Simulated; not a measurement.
The system is Sn.

```
Sn
1.0
     0.00000    3.23334    3.23334
     3.23334    0.00000    3.23334
     3.23334    3.23334    0.00000
Sn
2
Direct
  0.75000 0.75000 0.75000
  0.50000 0.50000 0.50000
```

This isn't the form of Sn at room conditions, which is tetragonal (white tin).

A run of the program on this cell left the log below. Logs are shortened: lines on timing, memory, paths and dates and some standing lists are left out, and cuts for length are marked.

```text
Warning: RAYON_NUM_THREADS=2 ignored (pool sized by the plan → 2); use --threads N
Engine: dft, x86_64-unknown-linux-gnu
Pseudopotentials: kind: paw
Pseudopotential: Sn, paw, valence charge 14, recommended cutoff 500 eV (meta_gga), Sn.paw
Functional definition: r2SCAN
  parameter k0 = 0.174
  parameter k1 = 0.065
  parameter a1 = 4.9479
  exchange = r2scan_x(k0 = k0, k1 = k1, a1 = a1)
  correlation = r2scan_c
Crystal: 2 atoms, lattice volume = 67.606 Å³
Basis set: ecut = 500 eV, 1759 PW (Γ), exchange–correlation on 144×144×144 points (64 copies of the dense FFT grid, shifted against one another)
Bands: 18, of which v1, the nominal top of the filled ones, is band 14 counted from 1 (13 counted from 0)
Symmetry: 48 space group operations
Space group: Fd-3m (ITA 227), of the structure as read, at distance tolerance 4.1e-5 Å
k-points: 20 of 343
Non-local potential: Sn, projectors of the file, l = 0: 2, l = 1: 2, l = 2: 2, l = 3: 2
PAW form: soft (Blöchl's): semilocal exchange-correlation on the pseudo side does not see the compensation charge
PAW frozen core: Sn, regenerated for the run's functional (the file was generated under x = pbe(κ = 0.804, μ = 0.2195149727645171), c = pbe(β = 0.06672455060314922))
PAW one-centre angular grid: Sn, 590 points (default); XC on 249 of its mesh's 2787 points in the sphere
Initial density: superposition of atomic densities (neutral atoms: chi_scale 0, normalization atom), corrected by the library's trained network
Initial wavefunctions: pseudopotential atomic-orbital guess
Functional: x = r2scan, c = r2scan; τ floored in thin density (d = 2e-4 eV/Å³)
SCF iter   1: F=—  HF=-12077.234640 eV  |F-HF|=—  |Δ(HF+E_count)|=         —  Δρ=4.94e-3  dr2=6.73e-3  dr2_τ=5.52e-3  ethr=1.77e-3  ⟨swp⟩=5.9  Hψ=1939  notcnv=0
preconditioner: auto → none  [insulator: Δε(μ)=0.166 eV  Ē_g=21.052 eV  σ=0.050 eV  W_gap=0.51  n_scr=14 (ndim 8)  ℏωp=23.9 eV  f_vac=0.094  D(μ)=0.13/eV (n_scr^D=0)  ε∞_Penn≈2.3]
SCF iter   2: F=—  HF=-12077.244193 eV  |F-HF|=—  |Δ(HF+E_count)|=   9.55e-3  Δρ=1.78e-3  dr2=9.26e-4  dr2_τ=2.07e-5  ethr=2.40e-5  ⟨swp⟩=2.0  Hψ=880  notcnv=0
SCF iter   3: F=—  HF=-12077.244410 eV  |F-HF|=—  |Δ(HF+E_count)|=   2.16e-4  Δρ=6.85e-4  dr2=1.36e-4  dr2_τ=4.84e-6  ethr=3.31e-6  ⟨swp⟩=2.2  Hψ=644  notcnv=0
SCF iter   4: F=—  HF=-12077.244397 eV  |F-HF|=—  |Δ(HF+E_count)|=   1.27e-5  Δρ=5.97e-5  dr2=1.53e-6  dr2_τ=5.83e-8  ethr=4.87e-7  ⟨swp⟩=3.0  Hψ=680  notcnv=0
SCF iter   5: F=—  HF=-12077.244398 eV  |F-HF|=—  |Δ(HF+E_count)|=   9.85e-7  Δρ=7.88e-6  dr2=1.62e-8  dr2_τ=5.91e-10  ethr=5.46e-9  ⟨swp⟩=2.0  Hψ=641  notcnv=0
[... 66 lines left out ...]
Internal energy: -12075.919853 eV  (E = F + TS)
E sigma→0 (E₀):  -12075.920205 eV
Entropy (-TS):   -0.000706 eV (-0.353 meV/atom)
Fermi energy:    12.267047 eV
--- Per-component energies (eV) ---
  E_band       = -169.065676
  E_kinetic    = 384.891617
  E_local      = -1933.493812  (includes V_loc(G=0)·N_el)
  E_nonlocal   = -63.721506
  E_hartree    = 1189.947512
  E_xc         = -752.724280
  E_vxc        = -214.223616  (∫ρ·V_xc dr)
  E_paw        = -8323.565638  (= ΣΔE_a)
  E_vpaw       = -735.923278  (= ΣTr[D̂ρ^β])
  E_aug_tail   = -0.000001  (compensation charges beyond the density's cutoff)
  E_vtau       = 13.509832  (kinetic-family band-sum trace: ∫τ·v_τ [+ j·A + Jᵃ·Aᵃ] dr)
  E_ewald      = -2578.724385
  E_core_change = 1.470640  (= ΣΔE_core)
  E_smearing   = -0.000706  (= −TS)
  E_closure    = 0.000000  (closes the sum)
  Σ components = -12075.920558   (vs F -12075.920558, Δ=0.00e0)
--- Forces (eV/Å), atoms counted from 1 ---
  atom   1  Sn    -0.00000000     0.00000000     0.00000000
  atom   2  Sn    -0.00000000     0.00000000    -0.00000000
  max |Σ_I F_I| component: 1.11e-16 eV/Å
--- Stress (GPa, compression-positive) ---
       29.990946       0.000000      -0.000000
        0.000000      29.990946       0.000000
       -0.000000       0.000000      29.990946
  P = ⅓ Tr σ = 29.9909 GPa (299.909 kbar)
--- Band table (eV; the first three rows and the last of 20) ---
  k-point 0: bands = ["-11.3062", "-11.3062", "-11.3062", "-11.1923", "-11.1923", "-10.5226", "-10.5226", "-10.5226", "-10.4365", "-10.4365", "-1.4154", "12.1649", "12.1649", "12.1649", "14.0399", "14.2688", "14.2688", "14.2688"]
  k-point 1: bands = ["-11.3375", "-11.3375", "-11.2976", "-11.1464", "-11.1464", "-10.5549", "-10.5549", "-10.5368", "-10.4117", "-10.4117", "-1.1377", "9.5930", "11.5750", "11.5750", "13.8109", "14.9608", "14.9608", "16.4335"]
  k-point 2: bands = ["-11.3694", "-11.3694", "-11.2782", "-11.0871", "-11.0871", "-10.5921", "-10.5921", "-10.5691", "-10.3855", "-10.3855", "-0.3321", "6.6063", "10.7973", "10.7973", "13.3245", "15.5700", "15.5700", "18.2259"]
  k-point 19: bands = ["-11.4650", "-11.4361", "-11.0956", "-10.9435", "-10.8849", "-10.8059", "-10.7949", "-10.6738", "-10.3044", "-10.2762", "2.5182", "3.6836", "6.9529", "8.1574", "14.5839", "16.9249", "17.3803", "17.5772"]
--- Relaxed structure (5 steps of the walk, 5 accepted, 1 SCFs on fresh bases) ---
  F+E_penalty+E_count = -12075.92055834 eV   max|allowed force component| = 4.973e-17 eV/Å   (the final SCF, on the basis selected at the relaxed cell)
  cell:  # Å, volume = 51.2320 Å³
    - [3.9743901895496075e-33, 2.94783819857472, 2.94783819857472]
    - [2.94783819857472, 4.3310662240702044e-33, 2.94783819857472]
    - [2.94783819857472, 2.94783819857472, -1.0190744065791185e-34]
  atoms:
    - { symbol: Sn, position: [0.75, 0.75, 0.75] }
    - { symbol: Sn, position: [0.5, 0.5, 0.5] }
```

What input gives this log?

Relaxation of cell and atoms with r2SCAN, no spin polarisation. The files as run (others can give the same):

input.yaml
```yaml
crystal:
  lattice:
    - [0.0, 3.2333428, 3.2333428]
    - [3.2333428, 0.0, 3.2333428]
    - [3.2333428, 3.2333428, 0.0]
  atoms:
    - { symbol: Sn, position: [0.75, 0.75, 0.75] }
    - { symbol: Sn, position: [0.5, 0.5, 0.5] }
hamiltonian:
  xc: r2scan
  pseudopotentials: { kind: paw }
kpoints:
  mp_grid: { grid: [7, 7, 7] }
scf:
  occupations: { method: fermi_dirac, width: 0.05 }
output:
  forces: true
  stress: true
  eigenvalues: true
  write_density: true
  write_potential: true
  elf: true
  volumetric_format: npy
relax:
  f_tol: 0.01
  max_steps: 40
  cell: { stress_tol: 0.05, p_target: 30.0 }
```

Potentials or basis: built-in PAW.
The run is started by
```console
$ dft run input.yaml --threads 2 --pin off --max-ram 5632MiB --backend cpu --events-out ev --progress --plain --runs-dir out
```

Caveat: the volume moved by over 15 %; odd divisions of the mesh miss points on the zone boundary, where band edges often lie, so the gap on the mesh can be too wide; the plane-wave basis is chosen anew once the cell has moved, so the energies of steps on either side of that aren't comparable; spin-orbit coupling is left out, which moves the levels of the heavy elements; the PAW data sets come from PBE, with cores solved anew for the run's functional, which leaves a small shift of forces and pressure.

Run time: the r2SCAN cell relaxation behind this (2 atoms in its input) took 13 s of wall time on 2 threads of Intel Xeon Platinum 8259CL (Skylake/Cascade Lake), with a peak memory of 0.61 GiB. The host was shared, and the program was a development build.
